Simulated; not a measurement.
Sr2SnO4: O jump into a vacancy

Method: DFT PBE, scalar-relativistic, plane waves, PAW. Cutoff 420 eV, Γ-centred 4×4×4 k-points, Gaussian smearing of 0.05 eV. No spin polarisation.

The perfect supercell:

```yaml
crystal:
  lattice:
    - [-4.11442, -4.11442, 0.00000]
    - [-2.05721, -2.05721, 6.33213]
    - [-8.22885, 4.11442, 0.00000]
  atoms:
    - { symbol: Sr, position: [0.31285, 0.70764, 0.66667] }
    - { symbol: Sr, position: [0.97951, 0.70764, 0.33333] }
    - { symbol: Sr, position: [0.64618, 0.70764, 0.00000] }
    - { symbol: Sr, position: [0.02049, 0.29236, 0.66667] }
    - { symbol: Sr, position: [0.68715, 0.29236, 0.33333] }
    - { symbol: Sr, position: [0.35382, 0.29236, 0.00000] }
    - { symbol: Sn, position: [0.66667, 0.00000, 0.66667] }
    - { symbol: Sn, position: [0.33333, 0.00000, 0.33333] }
    - { symbol: Sn, position: [0.00000, 0.00000, 0.00000] }
    - { symbol: O, position: [0.50245, 0.32843, 0.66667] }
    - { symbol: O, position: [0.16912, 0.32843, 0.33333] }
    - { symbol: O, position: [0.83578, 0.32843, 0.00000] }
    - { symbol: O, position: [0.83088, 0.67157, 0.66667] }
    - { symbol: O, position: [0.49755, 0.67157, 0.33333] }
    - { symbol: O, position: [0.16422, 0.67157, 0.00000] }
    - { symbol: O, position: [0.50000, 0.00000, 0.50000] }
    - { symbol: O, position: [0.16667, 0.00000, 0.16667] }
    - { symbol: O, position: [0.83333, 0.00000, 0.83333] }
    - { symbol: O, position: [0.33333, 0.00000, 0.83333] }
    - { symbol: O, position: [0.00000, 0.00000, 0.50000] }
    - { symbol: O, position: [0.66667, 0.00000, 0.16667] }
```

Atom 10 (O) is removed, leaving a vacancy of charge +2 (uniform background), and atom 16 jumps 2.93 Å into it. The vacancy and the half-way point are each relaxed at fixed cell, keeping their symmetry. The supercell is small.

(1) How high does the half-way point lie?

Answers

(1) Symmetry doesn't hold the atom half-way in this supercell: it slides off along the path as the atoms relax, so this start gives no barrier.

Cost: 2 runs of about 36 core-minutes in all, on Arm Neoverse V1 (shared hosts).